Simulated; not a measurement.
A first try at a frozen displacement of one atom of YbSe, space group Fm-3m, using the program, Python API.

`ybse_push.py`:
```python
# -*- coding: utf-8 -*-
"""Energy and force of YbSe as one atom is pushed off its site."""

import dft as az
import numpy as np

SETTINGS = {
    "functional": "pbesol",
    "cutoff": 420,
    "k_length": 32,
    "occupations": "fermi_dirac",
    "smearing_width": 0.05,
    "method": "mp2",
}


def main():
    vectors = np.array([
        [0.0, 2.9335, 2.9335],
        [2.9335, 0.0, 2.9335],
        [2.9335, 2.9335, 0.0],
    ])
    structure = (
        az.Lattice.of(vectors)
        .atom("Yb", (0.0, 0.0, 0.0))
        .atom("Se", (0.5, 0.5, 0.5))
    )

    inverse = np.linalg.inv(np.array(structure.lattice.vectors))
    home = np.array(structure.sites[0].position)
    values = np.linspace(-0.02, 0.02, 5)
    energies, pulls = [], []
    for shift in values:
        moved = structure.move(0, to=home + shift * inverse[0])
        calculation = (
            moved.calculation()
            .functional(SETTINGS["functional"])
            .pseudopotentials("paw")
            .basis(SETTINGS["cutoff"])
            .kpoints(length=SETTINGS["k_length"])
            .occupations(SETTINGS["occupations"], width=SETTINGS["smearing_width"])
            .correlation(SETTINGS["method"])
            .forces()
        )
        report = calculation.run(threads=1, pin="off").report
        energies.append(report["free_energy_ev"])
        pulls.append(report["forces_ev_ang"][0][0])

    # the force is minus the slope of the free energy
    print("shift (A)   dE (eV)   force along x (eV/A)")
    for shift, e, f in zip(values, energies, pulls):
        print(f"{shift:8.3f} {e - energies[2]:10.5f} {f:12.4f}")
    print(f"stiffness from energies {2 * np.polyfit(values, energies, 2)[0]:.3f}, from forces {-np.polyfit(values, pulls, 1)[0]:.3f} eV/A^2")


if __name__ == "__main__":
    main()
```

```console
$ python ybse_push.py
Traceback (most recent call last):
  File "ybse_push.py", line 57, in <module>
    main()
    ~~~~^^
  File "ybse_push.py", line 45, in main
    report = calculation.run(threads=1, pin="off").report
             ~~~~~~~~~~~~~~~^^^^^^^^^^^^^^^^^^^^^^
  ...
dft.RefusalError: invalid value for `correlation`: it needs basis.gaussian or hamiltonian.integrals
```
(Library frames cut from the traceback.)

Why does it end like this?

The fault: a wavefunction method is asked of a plane-wave crystal. The correction:

```diff
--- before
+++ after
@@ -12,3 +12,2 @@
     "smearing_width": 0.05,
-    "method": "mp2",
 }
@@ -41,3 +40,2 @@
             .occupations(SETTINGS["occupations"], width=SETTINGS["smearing_width"])
-            .correlation(SETTINGS["method"])
             .forces()
```

With that change:

Running `python ybse_push.py` prints:
```text
shift (A)   dE (eV)   force along x (eV/A)
  -0.020    0.00072       0.0723
  -0.010    0.00018       0.0361
   0.000    0.00000      -0.0000
   0.010    0.00018      -0.0361
   0.020    0.00072      -0.0723
stiffness from energies 3.615, from forces 3.616 eV/A^2
```

What to keep in mind:
- Semilocal functionals put the nearly full 4f shell of Yb too close to the Fermi level.
- For a metal this k-point mesh is coarse: on a finer one energies can move by several to tens of meV an atom and pressures by half a GPa or more, differences at one mesh by less.
- In a metal a curvature from energy changes of a few meV or less hangs on mesh and smearing, in size and even in sign.
- The starting cell is as deposited in a crystallographic database; the results hold for this polymorph, which needn't be the stable one.
- All periodic images of the atom move with it, so the curvature is one diagonal element of the zone-centre force constants and no normal mode; a positive value doesn't exclude soft modes in which several atoms move.
- It ran for 46 s on 1 thread of Arm Neoverse V1, on a shared host, peak memory 0.48 GiB.
